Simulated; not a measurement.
Crystal: LaNi2P2.

```
La Ni P
1.0
    -2.00350    2.00350    4.81600
     2.00350   -2.00350    4.81600
     2.00350    2.00350   -4.81600
La Ni P
1 2 2
Cartesian
  0.0000 0.0000 0.0000
  2.0035 0.0000 2.4080
  0.0000 2.0035 2.4080
  0.0000 0.0000 6.0104
  0.0000 0.0000 3.6216
```

* Program: an electronic-structure code
* Task: single point
* Functional: PBEsol
* Potentials or basis: built-in PAW
* Cutoff: 420 eV (not typed: the program's choice for these potentials)
* k mesh: 9 × 9 × 9
* Occupations: fermi-dirac, width 0.05 eV
* Spin: collinear spin, ferromagnetic start
* Starting moments: [0.0, 1.0, 1.0, 0.0, 0.0] μB

On this cell: pressure -6.2 GPa; largest force 0.831 eV/Å; net moment 0.00 μB per cell; band gap on the k mesh none (metal or under the smearing width).

The same run follows on a disturbed copy (atoms moved at random, drawn with an rms of 0.05 Å):

```
La Ni P
1.0
    -2.00350    2.00350    4.81600
     2.00350   -2.00350    4.81600
     2.00350    2.00350   -4.81600
La Ni P
1 2 2
Direct
  0.00161 0.00434 0.00870
  0.25145 0.73731 0.49549
  0.74880 0.24035 0.49185
  0.62285 0.60708 0.98682
  0.38698 0.38627 0.01893
```

What does the disturbed cell give?

The energy (extrapolated to zero smearing) moves by +13.0 meV/atom; pressure -6.1 GPa; largest force 1.133 eV/Å; net moment 0.00 μB per cell; band gap on the k mesh none (metal or under the smearing width).

Forces in eV/Å, atoms in the order of the input:
```
La  -0.292  0.059 -0.045
Ni   0.274 -0.062  0.069
Ni  -0.056  0.130  0.033
P    0.435  0.115  0.989
P   -0.360 -0.243 -1.046
```

Stress tensor (GPa, compression positive):
```
-5.94  0.00  0.06
 0.00 -6.16  0.01
 0.06  0.01 -6.13
```

Caveats: the PAW data sets come from PBE, with cores solved anew for the run's functional, which leaves a small shift of forces and pressure; the starting moments weren't kept.

Of two timed runs behind this (PBEsol single point; inputs of 5 atoms), the shorter took 18 s of wall time and the longer 2.6 min, on 2 threads of AMD EPYC 7R13 (Zen 3). Launch command: `dft run input.yaml --threads 2 --pin off --max-ram 5632MiB --backend cpu --events-out ev --progress --plain --runs-dir out`. The hosts were shared with other jobs. The program was a development build.
